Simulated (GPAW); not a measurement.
Crystal: MgAl2C2.

```
Al Mg C
1.0
     3.37700    0.00000    0.00000
    -1.68850    2.92457    0.00000
     0.00000    0.00000    5.81700
Al Mg C
2 1 2
Direct
  0.66667 0.33333 0.62270
  0.33333 0.66667 0.37730
  0.00000 0.00000 0.00000
  0.66667 0.33333 0.26540
  0.33333 0.66667 0.73460
```

- Program: GPAW 26.7.0
- Task: relaxation of cell and atoms
- Functional: PBEsol
- Potentials or basis: PAW data sets generated in the run's folder for this functional
- Cutoff: 800 eV
- Basis: pw
- k mesh: 7 × 7 × 4
- Occupations: fermi-dirac, width 0.05 eV
- Spin: no spin polarisation

At the start: pressure 1.1 GPa; volume 11.49 Å³/atom.

Where does the relaxation end?

Over 12 steps the energy falls by 97.6 meV/atom and the volume is 11.42 Å³/atom (-0.6 %); space group P-3m1 (No. 164, to 0.05 Å).

Step by step:
```
step  energy change (eV)  largest force (eV/Å)  pressure (GPa)  volume (Å³)
   1              0.0000                3.0734            1.12        57.45
   2             -0.2432                2.1329            0.19        57.49
   3             -0.4824                0.2188           -0.39        57.51
   4             -0.4852                0.1382           -0.39        57.50
   5             -0.4861                0.1226           -0.42        57.48
   6             -0.4873                0.0570           -0.48        57.42
   7             -0.4878                0.0366           -0.49        57.37
   8             -0.4879                0.0237           -0.44        57.33
   9             -0.4880                0.0323           -0.35        57.28
  10             -0.4881                0.0303           -0.15        57.19
  11             -0.4882                0.0220            0.04        57.12
  12             -0.4882                0.0071            0.13        57.09
```

Final structure:
```
CELL_PARAMETERS angstrom
3.37719 0.00000 0.00000
-1.68860 2.92473 0.00000
0.00000 0.00000 5.77942
ATOMIC_POSITIONS crystal
Al 0.66667 0.33333 0.65010
Al 0.33333 0.66667 0.34990
Mg 0.00000 0.00000 0.00000
C 0.66667 0.33333 0.26885
C 0.33333 0.66667 0.73115
```

Caveat: the real-space grid changes only in steps as the cell moves.

The PBEsol cell relaxation behind this (5 atoms in its input) took 5.5 min of wall time on one thread of Arm Neoverse V2. The host was shared, so the time is rough.
